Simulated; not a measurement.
# Band structure of GaNi

```
Ga Ni
1.0
     2.87758    0.00000    0.00000
     0.00000    2.87758    0.00000
     0.00000    0.00000    2.87758
Ga Ni
1 1
Direct
  0.00000 0.00000 0.00000
  0.50000 0.50000 0.50000
```

Atom numbers follow the list: Ga1, Ni2.

The cell is the one relaxed in the Materials Project (mp-1941), not relaxed further here; entries there can be hypothetical.

Spin polarisation is left out, and whether a magnetic state lies lower isn't shown here.

Theory: DFT, PBE, all-electron LAPW, scalar-relativistic.

Settings: a Γ-centred 14×14×14 k mesh, Fermi–Dirac smearing of 0.05 eV, basis error target 0.25 meV/atom, no spin polarisation.

Points in fractions of the reciprocal vectors of this cell: Γ (0, 0, 0), X (0, 0.5, 0), M (0.5, 0.5, 0), R (0.5, 0.5, 0.5). The path joins them by straight lines in the order Γ–X–M–Γ–R–X–R–M; legs that retrace an earlier one aren't tabulated. Energies are in eV from the Fermi level.

**Question.** Metal or insulator at this level of theory?

**Answer.** No gap opens: metallic or semimetallic.

**Question.** Tabulate bands 16 to 22, counted from the lowest band of the run, along the path.

**Answer.** 
```tsv
k (1/Å)	point	band 16	band 17	band 18	band 19	band 20	band 21	band 22
0.00	Γ	-2.96	-1.44	-1.44	-1.44	4.93	4.93	4.93
0.16		-2.95	-1.49	-1.49	-1.44	4.13	5.09	5.09
0.31		-2.93	-1.63	-1.63	-1.43	2.56	5.55	5.55
0.47		-2.89	-1.82	-1.82	-1.43	1.06	6.27	6.27
0.62		-2.85	-2.00	-2.00	-1.43	0.02	7.20	7.20
0.78		-2.81	-2.16	-2.16	-1.43	-0.46	8.30	8.30
0.94		-2.78	-2.26	-2.26	-1.43	-0.61	9.48	9.48
1.09	X	-2.77	-2.29	-2.29	-1.43	-0.64	10.27	10.27
1.25		-2.74	-2.31	-2.27	-1.45	-0.65	8.79	10.31
1.40		-2.67	-2.37	-2.21	-1.52	-0.65	6.85	8.73
1.56		-2.56	-2.49	-2.12	-1.60	-0.67	5.07	6.78
1.72		-2.67	-2.47	-2.02	-1.69	-0.71	3.57	5.04
1.87		-2.93	-2.46	-1.93	-1.78	-0.80	2.44	3.62
2.03		-3.23	-2.61	-1.87	-1.83	-0.91	1.73	2.66
2.18	M	-3.38	-2.91	-1.85	-1.85	-0.97	1.50	2.33
2.40		-3.33	-2.48	-1.87	-1.83	-0.83	1.73	3.16
2.62		-3.23	-2.32	-1.92	-1.77	-0.38	1.89	5.56
2.85		-3.13	-2.31	-1.93	-1.69	0.40	2.10	8.71
3.07		-3.05	-2.21	-1.85	-1.60	1.51	2.53	7.38
3.29		-2.96	-1.86	-1.69	-1.52	2.85	3.30	6.12
3.51		-2.95	-1.55	-1.52	-1.46	4.22	4.33	5.24
3.73	Γ	-2.96	-1.44	-1.44	-1.44	4.93	4.93	4.93
4.00		-2.96	-1.60	-1.51	-1.51	4.37	4.37	4.52
4.27		-2.95	-1.96	-1.74	-1.74	3.39	3.39	3.86
4.54		-3.00	-2.21	-1.98	-1.98	2.64	2.64	3.34
4.81		-3.33	-2.03	-1.90	-1.90	2.28	2.28	2.86
5.08		-3.82	-1.52	-1.52	-1.13	2.19	2.29	2.29
5.35		-4.20	-1.11	-1.11	0.52	1.57	2.73	2.73
5.62	R	-4.34	-0.94	-0.94	0.57	3.44	3.44	3.44
5.84		-4.23	-1.11	-1.01	0.72	1.75	2.26	3.78
6.06		-3.91	-1.49	-1.31	0.16	0.24	2.48	4.48
6.28		-3.48	-1.91	-1.76	-0.74	-0.37	3.72	5.01
6.50		-3.01	-2.27	-1.79	-1.44	-0.56	5.29	5.86
6.72		-2.63	-2.55	-1.92	-1.62	-0.63	7.08	7.10
6.94		-2.71	-2.38	-2.20	-1.48	-0.64	8.71	9.01
7.16	X	-2.77	-2.29	-2.29	-1.43	-0.64	10.27	10.27
8.71	R	-4.34	-0.94	-0.94	0.57	3.44	3.44	3.44
8.86		-4.31	-1.06	-0.94	0.69	2.47	2.47	3.28
9.02		-4.23	-1.37	-0.95	0.94	1.36	1.36	2.96
9.17		-4.09	-1.80	-0.95	0.38	0.38	1.17	2.70
9.33		-3.91	-2.24	-0.96	-0.47	-0.47	1.33	2.52
9.49		-3.69	-2.60	-1.16	-1.16	-0.97	1.43	2.40
9.64		-3.48	-2.83	-1.65	-1.65	-0.97	1.48	2.35
9.80	M	-3.38	-2.91	-1.85	-1.85	-0.97	1.50	2.33
```

Run time: the run behind this (2 atoms in its input) took 47 s of wall time on one thread of Arm Neoverse V1. The command was `dft run input.yaml --threads 1 --pin off --max-ram 2048MiB --backend cpu --events-out ev --progress --plain --runs-dir out`. The host was shared with other jobs. The program was a development build.
